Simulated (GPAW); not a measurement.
# TiS (P-6m2) in GPAW: convergence with smearing function

Aim: find how far smearing function must go before the results for TiS settle, at LDA. This setting moves, with any that are tied to it; all else stays.

Everything below comes from runs of GPAW 26.7.0. Logs are shortened: lines on timing, memory, paths and dates and some standing lists are left out, and cuts for length are marked. The log counts tension as positive stress, the text compression.

### 1 Starting point

Symmetry: P-6m2, No. 187, hexagonal system. The conventional cell has a = 3.267 Å, b = 3.267 Å, c = 3.217 Å, α = 90.00°, β = 90.00°, γ = 120.00°. Ti (site symmetry -6m2) has 6 S at 2.48 Å as nearest neighbours. S (site symmetry -6m2) has 6 Ti at 2.48 Å as nearest neighbours.

The cell comes from a database or a generator and needn't be the stable form of this composition.

### 2 With smearing function fermi-dirac

run.py reads:

```python
from ase.dft.bandgap import bandgap
from ase.io import read, write
from ase.units import GPa
from gpaw import GPAW, PW

atoms = read('TiS.xyz')

calc = GPAW(mode=PW(600),
            xc='LDA',
            kpts={'size': (7, 7, 6), 'gamma': True},
            occupations={'name': 'fermi-dirac', 'width': 0.1},
            nbands=19,
            convergence={'density': 1e-05, 'energy': 1e-05},
            maxiter=100,
            txt='gpaw.txt')
atoms.calc = calc
energy = atoms.get_potential_energy()
forces = atoms.get_forces()
stress = atoms.get_stress()
calc.write('gs.gpw')
write('result.traj', atoms)
print(f'Energy: {energy:.6f} eV')
print('Forces (eV/A):')
print(forces.round(4))
print('Stress (GPa):', (stress / GPa).round(3))
print('Fermi level:', round(calc.get_fermi_level(), 4), 'eV')
print(f'Gap: {bandgap(calc)[0]:.4f} eV, direct: {bandgap(calc, direct=True)[0]:.4f} eV')
```

TiS.xyz reads:

```xyz
2
Lattice="3.2671707815 0.0000000000 0.0000000000 -1.6335853908 2.8294528953 0.0000000000 0.0000000000 0.0000000000 3.2170621100" Properties=species:S:1:pos:R:3 pbc="T T T"
Ti     1.6335853909      0.9431509650      0.0000000000
S      0.0000000000      0.0000000000      1.6085310550
```

Potentials or basis: the program's PAW data sets (release 1.2.1) made for this functional, pw.

Command:

```bash
$ OMP_NUM_THREADS=1 python run.py
```

gpaw.txt:

```text
__  _  _
 | _ |_)|_||  |
 |__||  | ||/\| - 26.7.0

Input parameters:
  mode=PW(ecut=600.0),
  convergence={'density': 1e-05, 'energy': 1e-05},
  kpts=MonkhorstPack(size=(7, 7, 6), gamma=True),
  maxiter=100,
  nbands=19,
  occupations=Occupations(name='fermi-dirac', width=0.1),
  xc=XC(name='LDA')

Diagonalizing LCAO Hamiltonian
Converting LCAO to pw mode

       S

            Ti

Atoms  # Å, Bohr magnetons
|   | symbol |        x |        y |        z |    initial magnetic moments |
|---|--------|----------|----------|----------|-----------------------------|
| 0 |     Ti | 1.633585 | 0.943151 | 0.000000 | ( 0.0000,  0.0000,  0.0000) |
| 1 |      S | 0.000000 | 0.000000 | 1.608531 | ( 0.0000,  0.0000,  0.0000) |

Unit cell  # Å
| periodic |         x |        y |        z |  lengths |     angles |
|----------|-----------|----------|----------|----------|------------|
|      yes |  3.267171 | 0.000000 | 0.000000 | 3.267171 |  90.000000 |
|      yes | -1.633585 | 2.829453 | 0.000000 | 3.267171 |  90.000000 |
|      yes |  0.000000 | 0.000000 | 3.217062 | 3.217062 | 120.000000 |

Number of symmetries: 12
Symmetry operations  # r_c * U_cc + t_c -> r_c
|    | kind |            matrix            |
|----|------|------------------------------|
|  0 |  σ   |  1, 1, 0,  0,-1, 0,  0, 0, 1 |
|  1 |  C2  |  1, 1, 0,  0,-1, 0,  0, 0,-1 |
|  2 |  E   |  1, 0, 0,  0, 1, 0,  0, 0, 1 |
|  3 |  σ   |  1, 0, 0,  0, 1, 0,  0, 0,-1 |
|  4 |  C3  |  0, 1, 0, -1,-1, 0,  0, 0, 1 |
|  5 |  S3  |  0, 1, 0, -1,-1, 0,  0, 0,-1 |
|  6 |  σ   |  0,-1, 0, -1, 0, 0,  0, 0, 1 |
|  7 |  C2  |  0,-1, 0, -1, 0, 0,  0, 0,-1 |
|  8 |  σ   | -1, 0, 0,  1, 1, 0,  0, 0, 1 |
|  9 |  C2  | -1, 0, 0,  1, 1, 0,  0, 0,-1 |
| 10 |  C3  | -1,-1, 0,  1, 0, 0,  0, 0, 1 |
| 11 |  S3  | -1,-1, 0,  1, 0, 0,  0, 0,-1 |

BZ-sampling:
  Number of BZ points: 294
  Number of IBZ points: 32

  Monkhorst-Pack size: [7, 7, 6]
  Monkhorst-Pack shift: [0.0, 0.0, 0.08333333333333333]

K-points  # in reciprocal-cell coordinates
|     |                                coordinates |     weight |
|-----|--------------------------------------------|------------|
|   0 | (  0.00000000,   0.00000000,   0.00000000) | 0.00340136 |
|   1 | (  0.00000000,   0.00000000,   0.16666667) | 0.00680272 |
|   2 | (  0.00000000,   0.00000000,   0.33333333) | 0.00680272 |
|   3 | (  0.00000000,   0.00000000,   0.50000000) | 0.00340136 |
|   4 | (  0.14285714,   0.00000000,   0.00000000) | 0.02040816 |
|   5 | (  0.14285714,   0.00000000,   0.16666667) | 0.04081633 |
|   6 | (  0.14285714,   0.00000000,   0.33333333) | 0.04081633 |
|   7 | (  0.14285714,   0.00000000,   0.50000000) | 0.02040816 |
|   8 | (  0.28571429,  -0.14285714,   0.00000000) | 0.02040816 |
|   9 | (  0.28571429,  -0.14285714,   0.16666667) | 0.04081633 |
| ... |                                            |            |
|  31 | (  0.42857143,   0.42857143,   0.50000000) | 0.02040816 |

Plane wave coefficients: 1021
Cutoff: 600.0 eV

Spin-components: 1 (collinear spins)
Bands:           19
Projectors:      11
Spin-degeneracy: 2
Datatype:        complex128

Parallelization:
  kpt:    1
  domain: 1
  band:   1

Density:
  Valence electrons: 18.0
  Components: 1
  Grid points: [20 20 20]
  Charge: 0.0  # |e|

Potential:
  Grid points: [20 20 20]

species:
  Ti:
    name:    Titanium
    Z:       22.0
    valence: 12
    core:    10
    charge:  0.0  # [|e|]
    compensation charges:
      type: gauss
      rc: 0.38  # [Å]
      lmax: 2
    cutoffs:
      filter: 2.23  # [Å]
      core: 1.02  # [Å]
    projectors
    | kind |    occ | energy [eV] | rcut [Å] |
    |------|--------|-------------|----------|
    |   3s |  2.000 |     -62.257 |    1.270 |
    |   4s |  2.000 |      -4.593 |    1.270 |
    |   3p |  6.000 |     -38.791 |    1.058 |
    |   4p |  0.000 |      -1.536 |    1.058 |
    |   3d |  2.000 |      -4.463 |    1.058 |
    |    d |        |      22.748 |    1.058 |

    Using partial waves for Ti as LCAO basis

  S:
    name:    Sulfur
    Z:       16.0
    valence: 6
    core:    10
    charge:  0.0  # [|e|]
    compensation charges:
      type: gauss
      rc: 0.24  # [Å]
      lmax: 2
    cutoffs:
      filter: 1.77  # [Å]
      core: 1.66  # [Å]
    projectors
    | kind |    occ | energy [eV] | rcut [Å] |
    |------|--------|-------------|----------|
    |   3s |  2.000 |     -17.278 |    0.974 |
    |   3p |  4.000 |      -7.106 |    0.979 |
    |    s |        |       9.933 |    0.974 |
    |    p |        |      20.105 |    0.979 |
    |    d |        |       0.000 |    0.900 |

    Using partial waves for S as LCAO basis

Reference energy: -33998.533003  # eV

eigensolver:
  PPCG
  Converge bands: occupied
  niter=2

density mixing:
  MSR1-Mixer
  Pratt-step length: 0.05
  Maximum mixing coefficient: 0.75
  Old densities: 10
  SVD Regularization: 0.005
  Good broyden scale: 1.0
  Trust region scale: 1.0
  Backstep threshold: 4.0
  History deletion threshold: 6.0
  Fourier metric: weight=20.0, sigma=0.015

occupation numbers:
  Fermi-Dirac:
    width: 0.1000  # eV

poisson solver:
  ecut: 4800.0  # eV

xc functional:
  name: None

convergence criteria:
- Maximum integral of absolute [dens]ity change: 1e-05 electrons / valence electron
- Maximum [total energy] change in last 3 cyles: 1e-05 eV / valence electron
- Maximum integral of absolute [eigenst]ate change: 4e-08 eV^2 / valence electron
maximum number of iterations: 100

SCF iterations
|iter     | |      energy | eigst |  dens |
|---------|-|-------------|-------|-------|
|iter:   1| |  -15.592153 | +0.33 |       |
|iter:   2| |  -15.565591 | -2.11 | -1.34 |
|iter:   3| |  -15.481595 | -2.18 | -1.39 |
|iter:   4| |  -15.484979 | -3.31 | -1.80 |
|iter:   5| |  -15.485647 | -3.64 | -2.10 |
|iter:   6| |  -15.485752 | -4.63 | -2.80 |
|iter:   7| |  -15.485743c| -6.31 | -3.59 |
|iter:   8| |  -15.485745c| -7.36 | -4.22 |
|iter:   9| |  -15.485745c| -7.80c| -4.94 |
|iter:  10| |  -15.485745c| -8.72c| -5.76c|

Converged in 10 steps
Energy contributions relative to reference atoms: (reference = -33998.533003)

Energy contributions:
  Kinetic:          10.678847
  Coulomb:         -10.249359
  Zero:              0.023122
  External:          0.000000
  Xc:              -15.928997
  Entropy:          -0.018716
  Spinorbit:         0.000000
  ----------------------------
  Free energy:     -15.495103
  Extrapolated:    -15.485745

dipole moment: (-3.009419, -10.306358, -10.261975)  # |e|*Ang

Fermi level: 10.014
Eigenvalues  # (at kpt = [0.000, 0.000, 0.000])
| band index |      eig [eV] | occ [0-2] |
|------------|---------------|-----------|
|          0 |       -46.640 |     2.000 |
|          1 |       -23.286 |     2.000 |
|          2 |       -23.104 |     2.000 |
|          3 |       -23.104 |     2.000 |
|          4 |        -5.662 |     2.000 |
|          5 |         6.872 |     2.000 |
[... 9 lines left out ...]
|         15 |        18.348 |     0.000 |
|         16 |        18.348 |     0.000 |
|        ... |               |           |
|         18 |        23.754 |     0.000 |

No gap
No difference between direct/indirect transitions

Forces  # eV/Ang
|        x |        y |       z |
|----------|----------|---------|
|  0.00000 | -0.00000 | 0.00000 |  # Ti   0
| -0.00000 | -0.00000 | 0.00000 |  # S    1

Stress tensor  # eV/Ang^3
|        x |        y |        z |
|----------|----------|----------|
| 0.054081 | 0.000000 | 0.000000 |
| 0.000000 | 0.054081 | 0.000000 |
| 0.000000 | 0.000000 | 0.061861 |

# Writing to gs.gpw (mode='')
```

It took 7 s on 1 thread of Intel Xeon Platinum 8559C (Emerald Rapids), shared host; peak memory 0.15 GiB.

What came out:

```yaml
Free_energy: -15.4951 eV
Pressure: -9.1 GPa
Band_gap_on_the_k_mesh: none (metal or under the smearing width)
```

### 3 With smearing function gaussian

Changes to run.py since step 2:

```diff
@@ -10,3 +10,3 @@
             kpts={'size': (7, 7, 6), 'gamma': True},
-            occupations={'name': 'fermi-dirac', 'width': 0.1},
+            occupations={'name': 'methfessel-paxton', 'order': 0, 'width': 0.1},
             nbands=19,
```

TiS.xyz is that of step 2.

Potentials or basis: the program's PAW data sets (release 1.2.1) made for this functional, pw.

Command:

```bash
$ OMP_NUM_THREADS=1 python run.py
```

Wall time 6.9 s (1 thread of Intel Xeon Platinum 8559C (Emerald Rapids), shared host); peak memory 0.15 GiB.

The run converged. Its results:

```yaml
Free_energy: -15.4879 eV
Pressure: -9.2 GPa
Band_gap_on_the_k_mesh: none (metal or under the smearing width)
```

### 4 With smearing function marzari-vanderbilt

Changes to run.py since step 3:

```diff
@@ -10,3 +10,3 @@
             kpts={'size': (7, 7, 6), 'gamma': True},
-            occupations={'name': 'methfessel-paxton', 'order': 0, 'width': 0.1},
+            occupations={'name': 'marzari-vanderbilt', 'width': 0.1},
             nbands=19,
```

TiS.xyz is that of step 3.

Command:

```bash
$ OMP_NUM_THREADS=1 python run.py
```

Run time: 6.9 s. Hardware: 1 thread of Intel Xeon Platinum 8559C (Emerald Rapids), shared host; peak memory 0.15 GiB.

Results (log left out):

```yaml
Free_energy: -15.4871 eV
Pressure: -9.2 GPa
Band_gap_on_the_k_mesh: none (metal or under the smearing width)
```

### 5 With smearing function methfessel-paxton

Changes to run.py since step 4:

```diff
@@ -10,3 +10,3 @@
             kpts={'size': (7, 7, 6), 'gamma': True},
-            occupations={'name': 'marzari-vanderbilt', 'width': 0.1},
+            occupations={'name': 'methfessel-paxton', 'width': 0.1, 'order': 1},
             nbands=19,
```

TiS.xyz is that of step 4.

Command:

```bash
$ OMP_NUM_THREADS=1 python run.py
```

It took 7.2 s on 1 thread of Intel Xeon Platinum 8559C (Emerald Rapids), shared host; peak memory 0.15 GiB.

It converged, with:

```yaml
Free_energy: -15.4864 eV
Pressure: -9.2 GPa
Band_gap_on_the_k_mesh: none (metal or under the smearing width)
```

### 6 With smearing function tetrahedron-method

Changes to run.py since step 5:

```diff
@@ -10,3 +10,3 @@
             kpts={'size': (7, 7, 6), 'gamma': True},
-            occupations={'name': 'methfessel-paxton', 'width': 0.1, 'order': 1},
+            occupations={'name': 'tetrahedron-method'},
             nbands=19,
```

TiS.xyz is that of step 5.

Potentials or basis: the program's PAW data sets (release 1.2.1) made for this functional, pw.

Command:

```bash
$ OMP_NUM_THREADS=1 python run.py
```

Run time: 7.2 s. Hardware: 1 thread of Intel Xeon Platinum 8559C (Emerald Rapids), shared host; peak memory 0.15 GiB.

It converged, with:

| Property | Result |
| --- | --- |
| Free energy | -15.4829 eV |
| Pressure | -9.1 GPa |
| Band gap on the k mesh | none (metal or under the smearing width) |

### 7 With smearing function improved-tetrahedron-method

Changes to run.py since step 6:

```diff
@@ -10,3 +10,3 @@
             kpts={'size': (7, 7, 6), 'gamma': True},
-            occupations={'name': 'tetrahedron-method'},
+            occupations={'name': 'improved-tetrahedron-method'},
             nbands=19,
```

TiS.xyz is that of step 6.

Command:

```bash
$ OMP_NUM_THREADS=1 python run.py
```

It took 7 s on 1 thread of Intel Xeon Platinum 8559C (Emerald Rapids), shared host; peak memory 0.15 GiB.

It converged, with:

```yaml
Free_energy: -15.4859 eV
Pressure: -9.2 GPa
Band_gap_on_the_k_mesh: none (metal or under the smearing width)
```

### 8 With smearing function fixed

Changes to run.py since step 7:

```diff
@@ -10,3 +10,3 @@
             kpts={'size': (7, 7, 6), 'gamma': True},
-            occupations={'name': 'improved-tetrahedron-method'},
+            occupations={'width': 0.0},
             nbands=19,
```

TiS.xyz is that of step 7.

Command:

```bash
$ OMP_NUM_THREADS=1 python run.py
```

Run time: 7 s. Hardware: 1 thread of Intel Xeon Platinum 8559C (Emerald Rapids), shared host; peak memory 0.15 GiB.

Results (log left out):

| Property | Result |
| --- | --- |
| Free energy | -15.4862 eV |
| Pressure | -9.2 GPa |
| Band gap on the k mesh | none (metal or under the smearing width) |

### 9 The series at a glance

```tsv
smearing function	energy less the tightest run, at zero smearing (meV/atom)	pressure (GPa)	SCF cycles	CPU time (s)	peak memory (GiB)
fermi-dirac	0.25	-9.08	10	7	0.15
gaussian	-0.22	-9.16	10	6.9	0.15
marzari-vanderbilt	-0.42	-9.17	10	6.9	0.15
methfessel-paxton	-0.09	-9.17	10	7.2	0.15
tetrahedron-method	1.65	-9.14	10	7.2	0.15
improved-tetrahedron-method	0.17	-9.16	10	7	0.15
fixed	0.00	-9.17	10	7	0.15
```

Against the tightest run, the energy stays within 1 meV/atom from improved-tetrahedron-method on; the pressure stays within 0.1 GPa from fermi-dirac on. Narrower smearing needs a denser k mesh, so at a fixed mesh the narrowest width isn't the most accurate. The tightest run that finished is the yardstick and may itself not be fully converged.
